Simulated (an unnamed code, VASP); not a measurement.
# HgS: VASP beside the unnamed code

File INCAR:

```
SYSTEM = HgS
ALGO = Fast
EDIFF = 1E-7
ENCUT = 520
GGA = PE
ISIF = 2
ISMEAR = 0
LASPH = .TRUE.
LCHARG = .TRUE.
LELF = .TRUE.
LREAL = .FALSE.
LVHAR = .TRUE.
LWAVE = .FALSE.
NBANDS = 16
NELM = 100
PREC = Accurate
SIGMA = 0.1
```

KPOINTS

```
k-points
0
G
  12 12 8
  0 0 0
```

File POSCAR:

```
HgS
1.0
    4.3083974137      0.0000000000      0.0000000000
   -2.1541987069      3.7311816099      0.0000000000
    0.0000000000      0.0000000000      5.8685023369
Hg S
1 1
Direct
    0.0000000000      0.0000000000      0.4426919200
    0.6666666700      0.3333333300      0.4343080800
```

Input for the unnamed code:

```yaml
crystal:
  lattice:
    - [4.3083974137, 0.0, 0.0]
    - [-2.1541987069, 3.7311816099, 0.0]
    - [0.0, 0.0, 5.8685023369]
  atoms:
    - { symbol: Hg, position: [0.0, 0.0, 0.44269192] }
    - { symbol: S, position: [0.66666667, 0.33333333, 0.43430808] }
basis:
  ecutwfc: 420
kpoints:
  mp_grid: { grid: [12, 12, 8] }
hamiltonian:
  xc: pbe
scf:
  occupations: { method: gaussian, width: 0.1 }
output:
  forces: true
  stress: true
  eigenvalues: true
  populations: true
```

Alike in both runs: task single point; functional PBE; k mesh 12 × 12 × 8; occupations gaussian, width 0.1 eV; no spin polarisation.

|  | VASP | unnamed code |
| --- | --- | --- |
| version | VASP 6.6.1 | unnamed code |
| potentials or method | VASP PAW PBE potentials, release 64 (Hg, S) | scalar-relativistic, plane waves, PAW |
| plane-wave cutoff (eV) | 520 | 420 |
| valence electrons in the cell | 18 | 26 |

|  | VASP | unnamed code | unnamed code less VASP |
| --- | --- | --- | --- |
| gap on the k mesh at the Fermi level (eV) | none | none | - |
| pressure (GPa) | -0.4 | -0.6 | -0.14 |
| largest component of the traceless stress (GPa) | 0.37 | 0.55 | +0.179 |

A gap of «none» marks a metal or a gap that the smearing closes. The functional is the same, so the differences come from potentials, cutoffs and numerics. The two sets of potentials don't hold the same shells in valence.

Spin-orbit coupling is left out, which matters for the levels of Hg.

Time and hardware:

|  | VASP | unnamed code |
| --- | --- | --- |
| wall time | not given | 38 s |
| run on | 1 core | 1 thread |
| processor | Intel Xeon 6975P-C (Granite Rapids) | not recorded |
| launch command | `mpirun -np 1 vasp_std > vasp.out` | `dft run input.yaml --threads 1 --pin off --max-ram 1331MiB --backend cpu --events-out ev --progress --plain --runs-dir out` |

Each run was timed once on a shared host, so it is rough. A run may also have computed things that aren't shown. The unnamed code was a development build. These times show the scale of the cost.
